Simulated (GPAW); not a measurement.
Si:

```
Si
1.0
     2.62054    0.00000    0.00000
    -1.31027    2.26946    0.00000
     0.00000    0.00000    2.46635
Si
1
Direct
  0.00000 0.00000 0.00000
```

This isn't the form of Si at room conditions, which is diamond.

* Program: GPAW 26.7.0
* Task: relaxation of cell and atoms
* Functional: PBEsol
* Dispersion: D3
* Potentials or basis: PAW data sets generated in the run's folder for this functional
* Cutoff: 600 eV
* Basis: pw
* k mesh: 12 × 12 × 11
* Occupations: fermi-dirac, width 0.05 eV
* Spin: no spin polarisation

At the start: pressure -0.6 GPa; volume 14.67 Å³/atom.

Task: Where does the relaxation end?

Result: Over 4 steps the energy falls by 2.7 meV/atom and the volume is 14.59 Å³/atom (-0.6 %); space group P6/mmm (No. 191, to 0.05 Å).

The path:
```csv
step,energy change (eV),largest force (eV/Å),pressure (GPa),volume (Å³)
1,0.0000,0.0000,-0.57,14.67
2,-0.0019,0.0000,-0.38,14.64
3,-0.0027,0.0000,-0.05,14.59
4,-0.0027,0.0000,-0.05,14.59
```

Final structure:
```
Si
1.0
     2.60373    0.00000    0.00000
    -1.30186    2.25489    0.00000
     0.00000    0.00000    2.48435
Si
1
Direct
  0.00000 0.00000 0.00000
```

Caveat: the real-space grid changes only in steps as the cell moves; pairwise dispersion overbinds metals, which lowers pressure and volume.

Timing: the PBEsol+D3 cell relaxation behind this needed 33 s (wall time) on one thread of Intel Xeon Platinum 8259CL (Skylake/Cascade Lake). The host was shared with other jobs.
